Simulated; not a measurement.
**MnRh under changes of volume**

One of the cells (14.103 Å³/atom); the others are scaled copies at fixed shape and fractional positions:

```xyz
2
Lattice="3.0440 0.0000 0.0000 0.0000 3.0440 0.0000 0.0000 0.0000 3.0440" Properties=species:S:1:pos:R:3 pbc="T T T"
Rh    1.5220    1.5220    1.5220
Mn    0.0000    0.0000    0.0000
```

```yaml
Program: an electronic-structure code
Functional: PBEsol
Potentials_or_basis: built-in PAW
Cutoff: "420 eV (not typed: the program's choice for these potentials)"
k_mesh: 9 × 9 × 9
Occupations: fermi-dirac, width 0.05 eV
Spin: collinear spin, ferromagnetic start
Starting_moments: "[0.6, 4.0] μB"
```

```tsv
volume (Å³/atom)	energy over the lowest point (meV/atom)	pressure (GPa)	moment (μB per cell)
13.257	0.00	1.3	4.03
13.539	1.83	-3.1	4.04
13.821	10.82	-6.9	4.06
14.103	25.97	-10.2	4.08
14.385	46.61	-13.1	4.09
14.667	72.21	-15.8	4.09
14.949	?	?	?
```

Problem. What does the run at 14.949 Å³/atom give?

Solution. Energy over the lowest point 102.22 meV/atom; pressure -18.1 GPa; moment 4.10 μB per cell.

Worked out: A Birch-Murnaghan fit of order 3 (a polynomial in V^(-2/3)) to the other rows has its minimum at 13.33 Å³/atom with B0 = V·E''(V) = 207 GPa and B' = 4.8. It gives 102.07 meV/atom at 14.949 Å³/atom, against the run's 102.22, and -dE/dV = -18.1 GPa, against -18.1. A parabola through the other rows of the moment, of slope 0.00773 μB per Å³/atom there, extrapolates to 4.10 μB, against the run's 4.10.

Energies are extrapolated to zero smearing.

Caveats: the PAW data sets come from PBE, with cores solved anew for the run's functional, which leaves a small shift of forces and pressure.

Time and hardware: 7 timed runs behind this (PBEsol single point; inputs of 2 atoms) took 2.9 to 3.6 s of wall time each (median 3 s), on one thread of Intel Xeon at 2.3 GHz. Launch command: `dft run input.yaml --threads 1 --pin off --max-ram 3584MiB --backend cpu --events-out ev --progress --plain --runs-dir out`. The hosts were shared, so the times are rough. The program was a development build.
